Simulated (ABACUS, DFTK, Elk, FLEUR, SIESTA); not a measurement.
## KCl: energy against volume and a worked fit

Space group Fm-3m (No. 225). a = 6.293 Å, b = 6.293 Å, c = 6.293 Å, α = 90.00°, β = 90.00°, γ = 90.00°
```json
{"atom": "K", "site": "4a", "symmetry": "m-3m", "x": "0.0000", "y": "0.0000", "z": "0.0000"}
{"atom": "Cl", "site": "4b", "symmetry": "m-3m", "x": "0.5000", "y": "0.0000", "z": "0.0000"}
```

The cell was scaled at fixed shape and fractions and run with SIESTA, files PseudoDojo sr-pbesol-0.4.1-standard, DZP (energy shift 0.003 Ry; two zetas on semicore shells; d shell added on K); PBEsol, k mesh 7 × 7 × 7 on the cell of 2 atoms, fermi-dirac occupations of 0.05 eV, no spin polarisation, no spin-orbit coupling. Energies are those that the program minimises, any entropy of the smearing included.

```csv
V (Å³/atom),energy over the lowest row (meV/atom)
29.2819,2.082
29.9049,0.217
30.5279,0.000
31.1509,1.212
31.7739,3.685
32.3969,?
33.0200,11.874
```

Problem. Fit the third-order Birch-Murnaghan form, give V0, B0 and B′, and predict the energy left open.

Solution. With y = (V0/V)^(2/3), E = E0 + (9 V0 B0/16) [(y - 1)³ B′ + (y - 1)² (6 - 4y)]. Least squares through the rows shown give V0 = 30.3061 Å³/atom, E0 = -0.097 meV, B0 = 18.79 GPa (1 eV/Å³ = 160.218 GPa) and B′ = 5.11, with a largest miss of 0.006 meV. At V = 32.3969 the form with these constants gives 7.287 meV; the run gave 7.295 meV an atom. Other set-ups at this level, from all their volumes (Å³/atom, GPa): ABACUS, PseudoDojo NC SR 0.4.1 PBEsol standard, plane waves: V0 30.406, B0 18.45; DFTK, PseudoDojo SR PBEsol 0.4.1 standard (PBEsol): V0 30.406, B0 18.45; Elk, all-electron APW+lo, large basis: V0 30.424, B0 18.43; FLEUR, all-electron, FLAPW: V0 30.429, B0 18.5. Measured volume: 31.15 Å³/atom at 298.15 K (a printed reference work), so the fit lies -2.7 % from it. The runs are for a static lattice.

Wall time of the runs with 2 atoms in the input, where recorded: PBEsol equation of state in SIESTA, 3.4 min on one thread. They ran on various AMD EPYC, Arm Neoverse and Intel Xeon processors. The hosts were shared, so the times are rough.
